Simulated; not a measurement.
# Co3W: how settings move the results

Aim, for Co3W: test the fraction of exact exchange in HSE06.

Computed with an electronic-structure code (DFT r2SCAN, scalar-relativistic, plane waves, PAW for the base; runs at other levels say so in their headings and inputs, unless a step's input says otherwise).

1 further run of the same task is left out (set aside as unsound or not needed). Runs told in other sessions of the task aren't counted.

## 1. The system as given

It takes space group Pm-3m (No. 221, cubic). Conventional cell: a = 3.567 Å, b = 3.567 Å, c = 3.567 Å, α = 90.00°, β = 90.00°, γ = 90.00°. Co (site symmetry 4/mmm) is surrounded by 8 Co at 2.52 Å and 4 W at 2.52 Å. Around W (site symmetry m-3m) lie 12 Co at 2.52 Å.

Structure file:

```
CELL_PARAMETERS angstrom
3.56687 0.00000 0.00000
0.00000 3.56687 0.00000
0.00000 0.00000 3.56687
ATOMIC_POSITIONS crystal
Co 0.50000 0.50000 0.00000
Co 0.50000 0.00000 0.50000
Co 0.00000 0.50000 0.50000
W 0.00000 0.00000 0.00000
```

The structure comes from the Materials Project (structure only); it is used as listed.

## 2. The base run, which the others are set against

The input, input.yaml:

```yaml
crystal:
  lattice:
    - [3.5668730067, 0.0, 0.0]
    - [0.0, 3.5668730067, 0.0]
    - [0.0, 0.0, 3.5668730067]
  atoms:
    - { symbol: Co, position: [0.5, 0.5, 0.0], spin: -0.54 }
    - { symbol: Co, position: [0.5, 0.0, 0.5], spin: -0.54 }
    - { symbol: Co, position: [0.0, 0.5, 0.5], spin: -0.54 }
    - { symbol: W, position: [0.0, 0.0, 0.0], spin: 0.21 }
basis:
  ecutwfc: 500
kpoints:
  mp_grid: { grid: [12, 12, 12] }
hamiltonian:
  xc: r2scan
scf:
  occupations: { method: gaussian, width: 0.1 }
output:
  forces: true
  stress: true
  eigenvalues: true
  populations: true
magnetization:
  spin_polarized: true
```

It was run beforehand and gave: -6447.8457 eV/atom at zero smearing, pressure -0.55 GPa, largest force 0.000 eV/Å, no gap on the mesh, site moments Co -0.48 (×3), W +0.18 μB, in 18 SCF cycles and 49 s.

## 3. Fraction of exact exchange in HSE06: 0.05

The input, input.yaml:

```yaml
crystal:
  lattice:
    - [3.5668730067, 0.0, 0.0]
    - [0.0, 3.5668730067, 0.0]
    - [0.0, 0.0, 3.5668730067]
  atoms:
    - { symbol: Co, position: [0.5, 0.5, 0.0], spin: -0.53 }
    - { symbol: Co, position: [0.5, 0.0, 0.5], spin: -0.53 }
    - { symbol: Co, position: [0.0, 0.5, 0.5], spin: -0.53 }
    - { symbol: W, position: [0.0, 0.0, 0.0], spin: 0.2 }
basis:
  ecutwfc: 420
kpoints:
  mp_grid: { grid: [6, 6, 6] }
hamiltonian:
  xc: { preset: hse06, exx: 0.05 }
scf:
  occupations: { method: gaussian, width: 0.1 }
output:
  forces: true
  stress: true
  eigenvalues: true
  populations: true
magnetization:
  spin_polarized: true
```

On the command line:

```
dft run input.yaml --threads 1 --pin off --max-ram 2560MiB --backend cpu --events-out ev --progress --plain --runs-dir out
```

Log, shortened:

```text
Warning: output.stress: scf.convergence.dr2_threshold = 1e-7 eV (the SCF's general default) is looser than the 4e-10 eV advised for a printed stress (1e-10 eV for each atom of the cell: 4). What an SCF threshold leaves in a stress goes as its square root, and in the free energy as the [...]
Warning: output.stress: scf.exx.energy_threshold = 1e-6 eV is looser than the 4e-8 eV advised for a stress under a hybrid functional (1e-8 eV for each atom of the cell: 4). Every SCF of the exchange loop can meet its threshold on dr2 while the loop round them stops early: no threshold on [...]
Warning: RAYON_NUM_THREADS=1 ignored (pool sized by the plan → 1); use --threads N
[...]
Pseudopotentials: kind: paw
Pseudopotential: Co, paw, valence charge 17, recommended cutoff 420 eV (normal), Co.paw
Pseudopotential: W, paw, valence charge 14, recommended cutoff 420 eV (normal), W.paw
Functional definition: unnamed
[...]
Crystal: 4 atoms, lattice volume = 45.380 Å³
Basis set: ecut = 420 eV, 895 PW (Γ), exchange–correlation on 48×48×48 points (8 copies of the dense FFT grid, shifted against one another)
Bands: 41, of which v1, the nominal top of the filled ones, is band 33 counted from 1 (32 counted from 0)
Symmetry: 48 space group operations
Space group: Pm-3m (ITA 221), of the structure as read, at distance tolerance 3.6e-5 Å
Magnetic group: BNS 221.92 (UNI 1594), of the structure as read, at distance tolerance 3.6e-5 Å
k-points: 20 of 216
[...]
Starting moments: Σ|m| = 1.79 μB on 4 of 4 sites
[...]
SCF iter   1: F=—  HF=-25765.066115 eV  |F-HF|=—  |Δ(HF+E_count)|=         —  Δρ=7.09e-2 (↑7.09e-2 ↓4.63e-2)  dr2=9.92e0  dr2_m=1.41e-1  M=-0.725 μB ∫|m|=1.161 μB  β_m=0.30  ethr=1.52e-2  ⟨swp⟩=2.3  Hψ=7755  notcnv=0
[...]
hybrid outer 2: dexx = +6.921e-8 eV, tail = 4.47e-9 eV, Δε = 1.72e-3 eV (about 4.20e-5 eV left of the loop's levels)
this state was not tested for a lower state beside it, because the functional holds exact exchange (a hybrid, or Hartree-Fock), whose exchange loop this test does not read (fock_operator); the stability check (scf.self_checks: high) cannot read this state: a pseudopotential is PAW: the [...]
hybrid SCF converged: 2 outer / 18 inner (+19 warm-up), last move |dexx| = 6.92e-8 eV, tail = 4.47e-9 eV
Magnetization: -0.9777 μB (32.0112 up, 32.9888 down)
Absolute magnetization: 1.7021 μB (∫|ρ↑−ρ↓|, with the PAW one-centre terms)
Spin contamination: 0.0679 ħ² per cell (⟨S²⟩ above its minimum at these occupations)
Per-site moments (μB) at R_I (Å): [(-0.4374547659136611, 1.0403910374008882), (-0.43745476591366084, 1.0403910374008882), (-0.43745476591366017, 1.0403910374008882), (0.15517889200830706, 1.0403910374008882)]
Free energy (F): -25761.890901 eV
Frozen-core exchange: fock
[...]
E sigma→0 (E₀):  -25761.887184 eV
Entropy (-TS):   -0.007434 eV (-1.859 meV/atom)
Fermi energy:    21.523291 eV
[...]
--- Forces (eV/Å), atoms counted from 1 ---
  atom   1  Co     0.00000000    -0.00000000     0.00000000
  atom   2  Co     0.00000000    -0.00000000    -0.00000000
  atom   3  Co     0.00000000    -0.00000000    -0.00000000
  atom   4  W      0.00000000     0.00000000    -0.00000000
[...]
--- Stress (GPa, compression-positive) ---
        4.741424      -0.000000       0.000000
       -0.000000       4.741424       0.000000
       -0.000000       0.000000       4.741424
  P = ⅓ Tr σ = 4.7414 GPa (47.414 kbar)
--- Band table (eV; the first three rows and the last of 40) ---
[...]
--- Löwdin populations: 4 sites ---
  site symbol       q [e]    m [muB]
     0     Co     16.7737    -0.4387
     1     Co     16.7737    -0.4387
     2     Co     16.7737    -0.4387
     3      W     13.9143     0.2529
  spilling = 0.011762 (of n_electrons = 65.000000)
```

It took 2.6 min on 1 thread of Intel Xeon Platinum 8488C (Sapphire Rapids), shared host; peak memory 2.2 GiB.

This run gives -6440.4718 eV/atom at zero smearing, pressure 4.74 GPa and no gap on the mesh. Site moments in spheres: Co -0.44 (×3), W +0.16 μB; cell moment -0.98 μB. The log warns that the count of filled bands differs between k-points; that the state wasn't tested for a lower one.

## 4. Fraction of exact exchange in HSE06 set to 0.15

Edit input.yaml of step 3 so:

```diff
@@ -15,3 +15,3 @@
 hamiltonian:
-  xc: { preset: hse06, exx: 0.05 }
+  xc: { preset: hse06, exx: 0.15 }
 scf:
```

On the command line:

```
dft run input.yaml --threads 1 --pin off --max-ram 2560MiB --backend cpu --events-out ev --progress --plain --runs-dir out
```

Log, shortened:

```text
Warning: output.stress: scf.convergence.dr2_threshold = 1e-7 eV (the SCF's general default) is looser than the 4e-10 eV advised for a printed stress (1e-10 eV for each atom of the cell: 4). What an SCF threshold leaves in a stress goes as its square root, and in the free energy as the [...]
Warning: output.stress: scf.exx.energy_threshold = 1e-6 eV is looser than the 4e-8 eV advised for a stress under a hybrid functional (1e-8 eV for each atom of the cell: 4). Every SCF of the exchange loop can meet its threshold on dr2 while the loop round them stops early: no threshold on [...]
Warning: RAYON_NUM_THREADS=1 ignored (pool sized by the plan → 1); use --threads N
[...]
[... 4 set-up lines as earlier in the session ...]
[...]
Crystal: 4 atoms, lattice volume = 45.380 Å³
Basis set: ecut = 420 eV, 895 PW (Γ), exchange–correlation on 48×48×48 points (8 copies of the dense FFT grid, shifted against one another)
[...]
Magnetization: -1.1776 μB (31.9112 up, 33.0888 down)
Absolute magnetization: 2.5220 μB (∫|ρ↑−ρ↓|, with the PAW one-centre terms)
Spin contamination: 0.2340 ħ² per cell (⟨S²⟩ above its minimum at these occupations)
Per-site moments (μB) at R_I (Å): [(-0.5931673639314532, 1.0403910374008882), (-0.5931673639314528, 1.0403910374008882), (-0.5931673639314535, 1.0403910374008882), (0.26535447650253496, 1.0403910374008882)]
Free energy (F): -25758.948274 eV
Frozen-core exchange: fock
[...]
E sigma→0 (E₀):  -25758.946040 eV
Entropy (-TS):   -0.004467 eV (-1.117 meV/atom)
Fermi energy:    21.648778 eV
[...]
--- Forces (eV/Å), atoms counted from 1 ---
  atom   1  Co     0.00000000    -0.00000000     0.00000000
  atom   2  Co     0.00000000    -0.00000000    -0.00000000
  atom   3  Co     0.00000000     0.00000000    -0.00000000
  atom   4  W     -0.00000000    -0.00000000    -0.00000000
[...]
--- Stress (GPa, compression-positive) ---
        1.536975      -0.000000      -0.000000
        0.000000       1.536975       0.000000
        0.000000       0.000000       1.536975
  P = ⅓ Tr σ = 1.5370 GPa (15.370 kbar)
--- Band table (eV; the first three rows and the last of 40) ---
[...]
--- Löwdin populations: 4 sites ---
  site symbol       q [e]    m [muB]
     0     Co     16.7826    -0.5929
     1     Co     16.7826    -0.5929
     2     Co     16.7826    -0.5929
     3      W     13.8499     0.4444
  spilling = 0.012343 (of n_electrons = 65.000000)
```

It took 2.8 min on 1 thread of Intel Xeon Platinum 8488C (Sapphire Rapids), shared host; peak memory 2.2 GiB.

Result: -6439.7365 eV/atom at zero smearing, pressure 1.54 GPa and no gap on the mesh. Site moments in spheres: Co -0.59 (×3), W +0.27 μB; cell moment -1.18 μB. The log warns that the count of filled bands differs between k-points; that the state wasn't tested for a lower one.

## 5. Fraction of exact exchange in HSE06 set to 0.25

Edit input.yaml of step 4 so:

```diff
@@ -15,3 +15,3 @@
 hamiltonian:
-  xc: { preset: hse06, exx: 0.15 }
+  xc: { preset: hse06, exx: 0.25 }
 scf:
```

On the command line:

```
dft run input.yaml --threads 1 --pin off --max-ram 2560MiB --backend cpu --events-out ev --progress --plain --runs-dir out
```

Log, shortened:

```text
Warning: output.stress: scf.convergence.dr2_threshold = 1e-7 eV (the SCF's general default) is looser than the 4e-10 eV advised for a printed stress (1e-10 eV for each atom of the cell: 4). What an SCF threshold leaves in a stress goes as its square root, and in the free energy as the [...]
Warning: output.stress: scf.exx.energy_threshold = 1e-6 eV is looser than the 4e-8 eV advised for a stress under a hybrid functional (1e-8 eV for each atom of the cell: 4). Every SCF of the exchange loop can meet its threshold on dr2 while the loop round them stops early: no threshold on [...]
Warning: RAYON_NUM_THREADS=1 ignored (pool sized by the plan → 1); use --threads N
[...]
[... 4 set-up lines as earlier in the session ...]
[...]
Crystal: 4 atoms, lattice volume = 45.380 Å³
Basis set: ecut = 420 eV, 895 PW (Γ), exchange–correlation on 48×48×48 points (8 copies of the dense FFT grid, shifted against one another)
[...]
Magnetization: -1.1944 μB (31.9028 up, 33.0972 down)
Absolute magnetization: 3.4619 μB (∫|ρ↑−ρ↓|, with the PAW one-centre terms)
Spin contamination: 0.5991 ħ² per cell (⟨S²⟩ above its minimum at these occupations)
Per-site moments (μB) at R_I (Å): [(-0.7330116331071469, 1.0403910374008882), (-0.7330116331071458, 1.0403910374008882), (-0.7330116331071465, 1.0403910374008882), (0.46435648326849965, 1.0403910374008882)]
Free energy (F): -25756.323291 eV
Frozen-core exchange: fock
[...]
E sigma→0 (E₀):  -25756.321056 eV
Entropy (-TS):   -0.004470 eV (-1.118 meV/atom)
Fermi energy:    21.554328 eV
[...]
--- Forces (eV/Å), atoms counted from 1 ---
  atom   1  Co     0.00000000    -0.00000000     0.00000000
  atom   2  Co    -0.00000000    -0.00000000    -0.00000000
  atom   3  Co     0.00000000     0.00000000    -0.00000000
  atom   4  W     -0.00000000     0.00000000     0.00000000
[...]
--- Stress (GPa, compression-positive) ---
        0.459624      -0.000000       0.000000
       -0.000000       0.459624       0.000000
       -0.000000       0.000000       0.459624
  P = ⅓ Tr σ = 0.4596 GPa (4.596 kbar)
--- Band table (eV; the first three rows and the last of 40) ---
[...]
--- Löwdin populations: 4 sites ---
  site symbol       q [e]    m [muB]
     0     Co     16.7913    -0.7374
     1     Co     16.7913    -0.7374
     2     Co     16.7913    -0.7374
     3      W     13.8000     0.7676
  spilling = 0.012710 (of n_electrons = 65.000000)
```

Run time: 2.8 min. Hardware: 1 thread of Intel Xeon Platinum 8488C (Sapphire Rapids), shared host; peak memory 2.2 GiB.

This run gives -6439.0803 eV/atom at zero smearing, pressure 0.46 GPa and no gap on the mesh. Site moments in spheres: Co -0.73 (×3), W +0.46 μB; cell moment -1.19 μB. The log warns that the count of filled bands differs between k-points; that the state wasn't tested for a lower one.

## 6. Fraction of exact exchange in HSE06 set to 0.35

Edit input.yaml of step 5 so:

```diff
@@ -15,3 +15,3 @@
 hamiltonian:
-  xc: { preset: hse06, exx: 0.25 }
+  xc: { preset: hse06, exx: 0.35 }
 scf:
```

On the command line:

```
dft run input.yaml --threads 1 --pin off --max-ram 2560MiB --backend cpu --events-out ev --progress --plain --runs-dir out
```

Log, shortened:

```text
Warning: output.stress: scf.convergence.dr2_threshold = 1e-7 eV (the SCF's general default) is looser than the 4e-10 eV advised for a printed stress (1e-10 eV for each atom of the cell: 4). What an SCF threshold leaves in a stress goes as its square root, and in the free energy as the [...]
Warning: output.stress: scf.exx.energy_threshold = 1e-6 eV is looser than the 4e-8 eV advised for a stress under a hybrid functional (1e-8 eV for each atom of the cell: 4). Every SCF of the exchange loop can meet its threshold on dr2 while the loop round them stops early: no threshold on [...]
Warning: RAYON_NUM_THREADS=1 ignored (pool sized by the plan → 1); use --threads N
[...]
[... 4 set-up lines as earlier in the session ...]
[...]
Crystal: 4 atoms, lattice volume = 45.380 Å³
Basis set: ecut = 420 eV, 895 PW (Γ), exchange–correlation on 48×48×48 points (8 copies of the dense FFT grid, shifted against one another)
[...]
Magnetization: -1.2378 μB (31.8811 up, 33.1189 down)
Absolute magnetization: 4.6582 μB (∫|ρ↑−ρ↓|, with the PAW one-centre terms)
Spin contamination: 1.2287 ħ² per cell (⟨S²⟩ above its minimum at these occupations)
Per-site moments (μB) at R_I (Å): [(-0.9177411353804253, 1.0403910374008882), (-0.9177411353804256, 1.0403910374008882), (-0.9177411353804263, 1.0403910374008882), (0.7469762645726722, 1.0403910374008882)]
Free energy (F): -25754.081201 eV
Frozen-core exchange: fock
[...]
E sigma→0 (E₀):  -25754.078761 eV
Entropy (-TS):   -0.004880 eV (-1.220 meV/atom)
Fermi energy:    21.562962 eV
[...]
--- Forces (eV/Å), atoms counted from 1 ---
  atom   1  Co     0.00000000    -0.00000000    -0.00000000
  atom   2  Co     0.00000000    -0.00000000    -0.00000000
  atom   3  Co     0.00000000     0.00000000    -0.00000000
  atom   4  W     -0.00000000     0.00000000     0.00000000
[...]
--- Stress (GPa, compression-positive) ---
        4.549773      -0.000000       0.000000
       -0.000000       4.549773       0.000000
        0.000000       0.000000       4.549773
  P = ⅓ Tr σ = 4.5498 GPa (45.498 kbar)
--- Band table (eV; the first three rows and the last of 40) ---
[...]
--- Löwdin populations: 4 sites ---
  site symbol       q [e]    m [muB]
     0     Co     16.7869    -0.9340
     1     Co     16.7869    -0.9340
     2     Co     16.7869    -0.9340
     3      W     13.7774     1.2167
  spilling = 0.013258 (of n_electrons = 65.000000)
```

Run time: 3.1 min. Hardware: 1 thread of Intel Xeon Platinum 8488C (Sapphire Rapids), shared host; peak memory 2.2 GiB.

Read-out: -6438.5197 eV/atom at zero smearing, pressure 4.55 GPa and no gap on the mesh. Site moments in spheres: Co -0.92 (×3), W +0.75 μB; cell moment -1.24 μB. The log warns that the count of filled bands differs between k-points; that the state wasn't tested for a lower one.

## 7. What the fraction of exact exchange in HSE06 changes

The atoms stay where they are; pressure is positive in compression. The moments by site are integrated in spheres around the atoms, sized by the neighbour distance.

```tsv
fraction of exact exchange in HSE06	gap on the mesh (eV)	pressure (GPa)	site moments (μB)	CPU time	time against the first
0.05	metal	4.7	Co -0.44 (×3), W +0.15	2.6 min	1
0.15	metal	1.5	Co -0.59 (×3), W +0.27	2.8 min	1.1
0.25	metal	0.5	Co -0.73 (×3), W +0.46	2.8 min	1.1
0.35	metal	4.5	Co -0.92 (×3), W +0.75	3.1 min	1.2
```

The times were taken beside other jobs on the same host; read them as orders of magnitude.

## 8. Summary of results

| quantity | value |
| --- | --- |
| gap on the mesh (eV) by fraction of exact exchange in HSE06 | 0.05: metal; 0.15: metal; 0.25: metal; 0.35: metal |

What this shows: No run finds a gap on its mesh. The largest site moment goes from 0.44 μB (0.05) to 0.92 μB (0.35). The magnetic state reached may not be the lowest one. The runs treat W without spin-orbit coupling.
